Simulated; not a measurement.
Runs of the program on LaS. It takes space group Fm-3m (No. 225, cubic). Conventional cell: a = 5.854 Å, b = 5.854 Å, c = 5.854 Å, α = 90.00°, β = 90.00°, γ = 90.00°. Around La (site symmetry m-3m) lie 6 S at 2.93 Å. S (site symmetry m-3m) has 6 La at 2.93 Å as nearest neighbours.

```csv
task,level,potentials or basis,U,cell,k mesh,cutoff (eV),smearing,basis error allowed,mesh quality,gap on the mesh (eV),pressure (GPa),relaxed volume (Å³/atom)
relaxation of cell and atoms,PBEsol+D3(BJ),"all-electron LAPW, scalar-relativistic",-,relaxed,8 × 8 × 8,-,fermi-dirac 0.05 eV,0.001 eV/atom,not flagged,-,0.0,23.67
relaxation of cell and atoms,BLYP+D4,"all-electron LAPW, scalar-relativistic",-,relaxed,8 × 8 × 8,-,fermi-dirac 0.05 eV,0.001 eV/atom,not flagged,-,0.0,25.40
density of states,PBEsol+U,"all-electron LAPW, scalar-relativistic",La f U = 2 eV,as given,8 × 8 × 8,168,fermi-dirac 0.05 eV,0.001 eV/atom,not flagged,none,(a),-
single point,PBEsol,all-electron PAW datasets made for the crystal,-,as given,6 × 6 × 6,280,fermi-dirac 0.05 eV,-,coarse,none,(c),-
single point,PBEsol,"all-electron LAPW, scalar-relativistic",-,as given,8 × 8 × 8,168,gaussian 0.1 eV,0.001 eV/atom,not flagged,none,-2.0,-
relaxation of cell and atoms,BLYP+D3(BJ),"all-electron LAPW, scalar-relativistic",-,relaxed,8 × 8 × 8,-,fermi-dirac 0.05 eV,0.001 eV/atom,not flagged,-,0.0,24.88
relaxation of cell and atoms,PBEsol+D4,"all-electron LAPW, scalar-relativistic",-,relaxed,8 × 8 × 8,-,fermi-dirac 0.05 eV,0.001 eV/atom,not flagged,-,0.0,24.07
density of states,PBEsol+U,"all-electron LAPW, scalar-relativistic",La f U = 4 eV,as given,8 × 8 × 8,168,fermi-dirac 0.05 eV,0.001 eV/atom,not flagged,none,(b),-
single point,PBEsol,"all-electron LAPW, scalar-relativistic",-,as given,5 × 5 × 5,168,fermi-dirac 0.03 eV,0.001 eV/atom,coarse,none,-2.1,-
phonons,PBEsol,"all-electron LAPW, scalar-relativistic",-,as given,8 × 8 × 8,178,fermi-dirac 0.05 eV,0.001 eV/atom,not flagged,none,-,-
band structure,PBEsol,"all-electron LAPW, scalar-relativistic",-,as given,8 × 8 × 8,168,fermi-dirac 0.05 eV,0.001 eV/atom,not flagged,-,-2.0,-
```

Alike in all rows: no spin polarisation.

Problem. Fill in the values left out.

Solution. (a) -1.6; (b) -1.0; (c) -2.2.

Caveats: some runs use coarse meshes; U is the effective U less J, on atomic orbitals that reach past the spheres (some runs); U without spin polarisation on a metal has little footing (some runs); the k mesh is thin for a metal, which can move the energy by tens of meV per atom (some runs); a metal's response needs a denser mesh (some runs).

A k mesh can miss the band edges, and the runs leave out spin-orbit coupling on La.

A gap of «none» marks a metal or a gap under the smearing width.

Not every run made on this cell is shown here.

Cost: 11 timed runs behind this took 0.77 to 11 s of wall time each (median 6.4 s), on 2 threads of various AMD EPYC, Arm Neoverse and Intel Xeon processors. For example: PBEsol single point (3 runs), 0.77 to 3.5 s each; PBEsol band structure, 4.7 s; PBEsol+D3(BJ) cell relaxation, 6.8 s; BLYP+D3(BJ) cell relaxation, 8.1 s; BLYP+D4 cell relaxation, 9.4 s; PBEsol+D4 cell relaxation, 11 s. Launch command of the longest: `dft run input.yaml --threads 2 --pin off --max-ram 6144MiB --backend cpu --events-out ev --progress --plain --runs-dir out`. The times give a sense of scale, and aren't a controlled comparison. The hosts were shared with other jobs. The program was a development build.
